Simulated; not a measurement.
## Calculated field gradients at the nuclei for H8PtO6

The cell is a Materials Project structure (computed, not necessarily an observed phase).

```
H Pt O
1.0
     5.61150    0.00000    0.00000
     0.84514    5.65906    0.00000
     0.20276    0.32789    7.34399
H Pt O
16 2 12
Direct
  0.01496 0.98259 0.47005
  0.15531 0.85031 0.27916
  0.08431 0.89970 0.01512
  0.86712 0.18885 0.69900
  0.86767 0.19220 0.01058
  0.52462 0.55352 0.48764
  0.46027 0.43002 0.99671
  0.39247 0.25662 0.57361
  0.77634 0.58832 0.09182
  0.12004 0.40446 0.17790
  0.57162 0.14531 0.29580
  0.62616 0.80668 0.38401
  0.16135 0.47203 0.83889
  0.87954 0.61683 0.84966
  0.51285 0.84773 0.64935
  0.24338 0.94264 0.71728
  0.00377 0.51580 0.49617
  0.51749 0.98025 0.99645
  0.12126 0.83224 0.42366
  0.22449 0.84200 0.09260
  0.89555 0.20384 0.56366
  0.83235 0.09236 0.91274
  0.64584 0.67901 0.49912
  0.34015 0.31851 0.99935
  0.35636 0.38213 0.47776
  0.68373 0.64019 0.97660
  0.95873 0.43935 0.23857
  0.63395 0.98931 0.24817
  0.04362 0.59171 0.76682
  0.41109 0.97272 0.72602
```

Atom numbers follow the list; atoms alike are taken as one site, whose name carries the number of the first.

Method: Kohn–Sham DFT, r2SCAN, plane waves and PAW, scalar-relativistic, 500 eV cutoff, Γ-centred 4×4×3 k-points, Fermi–Dirac smearing 0.02 eV.

V_zz is the principal component of the electric field gradient with the largest magnitude, η = (V_xx − V_yy)/V_zz and C_Q = eQV_zz/h.

H-2: I = 1, Q = 2.858 mb; ¹⁷O: I = 5/2, Q = -25.58 mb. Q values from Pyykkö, Mol. Phys. 116, 1328 (2018).

| site | atoms (order as listed) | first shell | V_xx, V_yy, V_zz (10²¹ V/m²) | η | C_Q (MHz) |
| --- | --- | --- | --- | --- | --- |
| H1 | 1 | 1 O at 1.04 Å; also 1 O at 1.53 Å | -0.69, -1.04, 1.73 | 0.21 | 0.120 |
| H2 | 2 | 1 O at 1.08 Å; also 1 O at 1.42 Å | -0.43, -0.62, 1.05 | 0.19 | 0.073 |
| H3 | 3 | 1 O at 0.99 Å; also 1 O at 1.82 Å | -1.38, -1.77, 3.15 | 0.13 | 0.218 |
| H4 | 4 | 1 O at 1.01 Å; also 1 O at 1.66 Å | -1.12, -1.50, 2.63 | 0.14 | 0.182 |
| H5 | 5 | 1 O at 0.98 Å | -1.69, -2.05, 3.74 | 0.09 | 0.258 |
| H6 | 6 | 1 O at 1.07 Å; also 1 O at 1.46 Å | -0.51, -0.69, 1.19 | 0.15 | 0.082 |
| H7 | 7 | 1 O at 0.99 Å; also 1 O at 1.86 Å | -1.38, -1.74, 3.12 | 0.11 | 0.216 |
| H8 | 8 | 1 O at 0.98 Å; also 1 O at 1.92 Å | -1.56, -1.93, 3.48 | 0.11 | 0.241 |
| H9 | 9 | 1 O at 1.02 Å; also 1 O at 1.63 Å | -1.03, -1.33, 2.35 | 0.13 | 0.162 |
| H10 | 10 | 1 O at 1.00 Å; also 1 O at 1.81 Å | -1.28, -1.76, 3.04 | 0.16 | 0.210 |
| H11 | 11 | 1 O at 0.99 Å; also 1 O at 2.17 Å | -1.52, -2.01, 3.53 | 0.14 | 0.244 |
| H12 | 12 | 1 O at 1.09 Å; also 1 O at 1.42 Å | -0.41, -0.47, 0.88 | 0.07 | 0.061 |
| H13 | 13 | 1 O at 1.02 Å; also 1 O at 1.70 Å | -1.00, -1.29, 2.28 | 0.13 | 0.158 |
| H14 | 14 | 1 O at 1.09 Å; also 1 O at 1.42 Å | -0.26, -0.63, 0.90 | 0.42 | 0.062 |
| H15 | 15 | 1 O at 1.03 Å; also 1 O at 1.60 Å | -0.84, -1.16, 2.00 | 0.16 | 0.139 |
| H16 | 16 | 1 O at 0.99 Å | -1.57, -1.94, 3.51 | 0.10 | 0.242 |
| Pt17 | 17 | 6 O at 2.00–2.09 Å | -1.79, -8.65, 10.44 | 0.66 | – |
| Pt18 | 18 | 6 O at 1.99–2.10 Å | -7.64, -12.59, 20.2 | 0.24 | – |
| O19 | 19 | 2 H at 1.04–1.08 Å, 1 Pt at 2.06 Å | 4.85, 7.28, -12.12 | 0.20 | 7.50 |
| O20 | 20 | 1 H at 0.99 Å, 1 Pt at 2.02 Å; also 1 H at 1.42 Å | 3.19, 11.09, -14.28 | 0.55 | 8.83 |
| O21 | 21 | 1 H at 1.01 Å, 1 Pt at 2.00 Å; also 1 H at 1.53 Å | 2.11, 11.93, -14.04 | 0.70 | 8.69 |
| O22 | 22 | 1 H at 0.98 Å, 1 Pt at 2.04 Å; also 2 H at 1.66–1.82 Å | 2.72, 11.40, -14.12 | 0.61 | 8.73 |
| O23 | 23 | 2 H at 1.07–1.09 Å, 1 Pt at 2.09 Å; also 1 H at 1.60 Å | 3.67, 4.43, -8.10 | 0.09 | 5.01 |
| O24 | 24 | 1 H at 0.99 Å, 1 Pt at 2.04 Å; also 2 H at 1.70–1.81 Å | 1.99, 10.93, -12.93 | 0.69 | 8.00 |
| O25 | 25 | 1 H at 0.98 Å, 1 Pt at 2.02 Å; also 1 H at 1.46 Å | 3.09, 11.34, -14.42 | 0.57 | 8.92 |
| O26 | 26 | 1 H at 1.02 Å, 1 Pt at 2.04 Å; also 2 H at 1.42–1.86 Å | 1.37, 9.33, -10.70 | 0.74 | 6.62 |
| O27 | 27 | 1 H at 1.00 Å, 1 Pt at 2.00 Å; also 1 H at 1.63 Å | 2.57, 13.45, -16.02 | 0.68 | 9.91 |
| O28 | 28 | 1 H at 0.99 Å, 1 Pt at 1.99 Å; also 1 H at 1.42 Å | 3.95, 12.38, -16.33 | 0.52 | 10.1 |
| O29 | 29 | 2 H at 1.02–1.09 Å, 1 Pt at 2.08 Å | 4.41, 7.69, -12.10 | 0.27 | 7.48 |
| O30 | 30 | 2 H at 0.99–1.03 Å, 1 Pt at 2.10 Å; also 1 H at 1.92 Å | 3.21, 9.43, -12.64 | 0.49 | 7.82 |

At H1, H2, H3, H4, H5 and H6 and others V_zz points along its bond to O (within 6°) in each case. At O20, O21, O22, O24, O25 and O26 and others V_zz stands upright on the plane of its two bonds (within 11°) in each case. At O19, O23, O29 and O30 V_zz stands upright on the plane through its three neighbours (within 7°) in each case.

Pt has no stable isotope with a ground-state quadrupole moment in the table, so no C_Q is given.

At this cell the r2SCAN pressure is -6 GPa, so with r2SCAN the cell would shrink if it were relaxed. The entry's cell may itself be off. The largest force is 0.6 eV/Å, so the atoms aren't at the calculated equilibrium and relaxing them would move these values. Spin–orbit coupling is left out, which by the program's warning shifts gradients at and beside heavy atoms such as Pt by some per cent, and by up to a factor of two. With these PAW files V_zz is typically within 2 to 3 % of all-electron values, but misses above 10 % occur on Pt. The lattice is static: at room temperature water may turn and average the couplings of its hydrogen.

Run time: the run behind this (30 atoms in its input) took 78 s of wall time on one thread of Intel Xeon 6975P-C (Granite Rapids). Launch command: `dft run input.yaml --threads 1 --pin off --max-ram 2560MiB --backend cpu --events-out ev --progress --plain --runs-dir out`. The host was shared with other jobs. The program was a development build.
